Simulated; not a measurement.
# Formation energy of CrAgSe2

Computed with an electronic-structure code (plane waves, PAW, 420 eV cutoff): PBE with spin–orbit coupling, two-component spinors, 10×10×10 k-mesh, Gaussian smearing of 0.05 eV; PAW files: the program's generated set soft_2.

The chain of runs began from a cell as deposited in COD, expanded in volume.

Symmetry: R3m, No. 160, trigonal system. The conventional cell has a = 3.755 Å, b = 3.755 Å, c = 21.070 Å, α = 90.00°, β = 90.00°, γ = 120.00°. Cr (site symmetry 3m) is surrounded by 6 Se at 2.53 to 2.58 Å. Ag (site symmetry 3m) has 4 Se at 2.55 to 2.80 Å as nearest neighbours. Around Se (site symmetry 3m) lie 3 Cr at 2.53 Å and 1 Ag at 2.55 Å. Around Se (site symmetry 3m) lie 3 Cr at 2.58 Å and 3 Ag at 2.80 Å. (Shells end 15 % past the nearest neighbour.)

The elements were computed in their standard states with the same datasets, cutoff and functional. The compound's run is ferromagnetic, with site spin moments Cr 2.71 μB. Absolute energies hang on the potentials; compare differences alone.

Energy of the relaxed cell (4 atoms, smearing extrapolated to zero): -21910.682 eV. Elements, in eV/atom: Cr -3377.855, Ag -7592.907, Se -5469.247.

What is the formation energy?

[-21910.682 − (1 × -3377.855 + 1 × -7592.907 + 2 × -5469.247)] / 4 = -0.36 eV/atom, or -34 kJ per mole of atoms.

The value is for 0 K, without zero-point energy. Uncorrected semilocal values for oxides, chalcogenides and halides often miss by tenths of an eV an atom. A negative value shows stability against the elements alone, not against other compounds or structures.

Site moments are of spin, integrated over Gaussian weights of 0.5 Å, which gives about a tenth less on f atoms than spheres do. Only parallel moments were tried, so the real magnetic order may be another. The relaxed cell is 4 % larger in volume than the cell of this structure in the Crystallography Open Database (20.66 Å³/atom, 1973).

The run behind this (4 atoms in its input, 3 SCF iterations) took 7.6 min of wall time on 4 threads of AMD EPYC 7R43 (Zen 3), with a peak memory of 5 GiB. Launch command: `dft run input.yaml --threads 4 --pin off --max-ram 7168MiB --backend cpu --events-out ev --progress --plain --runs-dir out`. The host was shared, and the program was a development build.
